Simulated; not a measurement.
Runs of the program on MnS. It takes space group Fm-3m (No. 225, cubic). Conventional cell: a = 5.209 Å, b = 5.209 Å, c = 5.209 Å, α = 90.00°, β = 90.00°, γ = 90.00°. Around Mn (site symmetry m-3m) lie 6 S at 2.60 Å. S (site symmetry m-3m) is surrounded by 6 Mn at 2.60 Å.

| task | level | cell | k mesh | smearing | atoms under strain | gap on the mesh (eV) | pressure (GPa) | moment (μB) | relaxed volume (Å³/atom) |
| --- | --- | --- | --- | --- | --- | --- | --- | --- | --- |
| elastic constants | PBEsol | as given | 7 × 7 × 7 | fermi-dirac 0.05 eV | clamped | none | -7.6 | 4.67 | - |
| relaxation of cell and atoms | revPBE+D4 | relaxed | 9 × 9 × 9 | fermi-dirac 0.05 eV | - | - | 0.0 | (a) | 14.99 |
| relaxation of cell and atoms | RPBE+D4 | relaxed | 9 × 9 × 9 | fermi-dirac 0.05 eV | - | none | 0.0 | (b) | 15.20 |
| relaxation of cell and atoms | revPBE+D3(BJ) | relaxed | 9 × 9 × 9 | fermi-dirac 0.05 eV | - | - | 0.0 | 4.42 | 15.82 |
| single point | PBEsol | as given | 9 × 9 × 9 | gaussian 0.1 eV | - | none | -7.3 | (c) | - |

Alike in all rows: potentials or basis built-in PAW; spin collinear, ferromagnetic start; cutoff (eV) 420.

Q: Fill in the values left out.

A: (a) 4.13; (b) 4.25; (c) 4.69.

Caveats: a cell with one magnetic atom can't hold antiferromagnetic order, which such compounds often take; the PAW data sets come from PBE, with cores solved anew for the run's functional, which leaves a small shift of forces and pressure; semilocal functionals often make such compounds metallic where correlation or magnetic order opens a gap, which also shifts bond lengths (some runs); the plane-wave basis is chosen anew once the cell has moved, so the energies of steps on either side of that aren't comparable (some runs); the cell is more than 3 GPa from zero pressure, which shifts response properties (some runs); elastic constants of metals need much finer meshes, so these are rough (some runs); the volume moved by over 15 % (some runs).

A gap of «none» marks a metal or a gap under the smearing width.

Runs at the PBE level aren't shown here.

Wall times with 2 atoms in the input: PBEsol single point, 2.5 s; RPBE+D4 cell relaxation, 9 s; PBEsol elastic-constant run, 11 s; revPBE+D4 cell relaxation, 13 s; revPBE+D3(BJ) cell relaxation, 26 s. They ran on 2 threads of Arm Neoverse V1 or Arm Neoverse V2. Launch command: `dft run input.yaml --threads 2 --pin off --max-ram 5632MiB --backend cpu --events-out ev --progress --plain --runs-dir out`. This isn't a like-for-like benchmark. The hosts were shared, and the program was a development build.
